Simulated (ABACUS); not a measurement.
# In2Te3: single point with LDA

Crystal: In2Te3.

```
Te In
1.0
    -2.23709    6.70678    3.22436
     2.23709   -6.70678    3.22436
     2.23709    6.70678   -3.22436
Te In
3 2
Cartesian
  0.0000 4.6619 0.1511
  0.0000 8.7517 0.1511
  0.0000 0.0000 6.2758
  2.2371 4.5431 -1.6763
  0.0000 2.1637 1.5480
```

The cell is a database's computed one.

| Property | Result |
| --- | --- |
| Program | ABACUS 3.10.1 |
| Task | single point |
| Functional | LDA |
| Potentials or basis | GBRV ultrasoft 1.5 LDA |
| Cutoff | 544 eV |
| Density cutoff | 4354 eV |
| Basis | plane waves |
| k mesh | 6 × 6 × 6 |
| Occupations | fermi-dirac, width 0.05 eV |
| Spin | no spin polarisation |
| Radial cutoff of the potentials (pseudo_rcut) | 10 bohr |
| SCF threshold on the density | 1e-08 |
| Max SCF steps | 100 |
| Eigensolver | dav |
| Mixing | broyden |
| Mixing share | 0.7 |
| Symmetry key | 1 |
| Bands | 33 |

```
Pressure               : -3.3 GPa
Largest force          : 0.186 eV/Å
Band gap on the k mesh : none (metal or under the smearing width)
```

Forces in eV/Å, atoms in the order of the input:
```
Te   0.000 -0.114 -0.089
Te   0.000  0.114 -0.089
Te   0.000  0.000  0.186
In   0.000  0.026 -0.004
In   0.000 -0.026 -0.004
```

Stress tensor (GPa, compression positive):
```
-3.14  0.00  0.00
 0.00 -3.32  0.00
 0.00  0.00 -3.33
```

Levels at points of the mesh, in eV from the Fermi level:
```tsv
k point	band 19	band 20	band 21	band 22	band 23	band 24	band 25	band 26
(0.00, 0.00, 0.00)	-1.82	-0.85	-0.84	-0.15	-0.15	1.47	2.59	3.27
(0.00, 0.50, 0.50)	-1.95	-1.89	-1.60	-0.40	0.25	1.28	2.42	3.18
(0.50, 0.00, 0.50)	-2.76	-1.77	-1.43	-0.94	0.37	1.71	2.93	3.43
(0.50, 0.50, 0.00)	-2.46	-2.31	-1.87	-1.67	0.63	1.43	1.70	2.66
(0.50, 0.50, 0.50)	-2.10	-1.87	-1.51	-0.08	0.60	1.03	1.35	3.22
```

It took 4 min on 4 MPI ranks on Intel(R) Xeon(R) Platinum 8259CL CPU @ 2.50GHz (Skylake/Cascade Lake), with other jobs on the host, peak memory 2.4 GiB a rank.

The run has no spin-orbit coupling, so splittings on Te are missing.
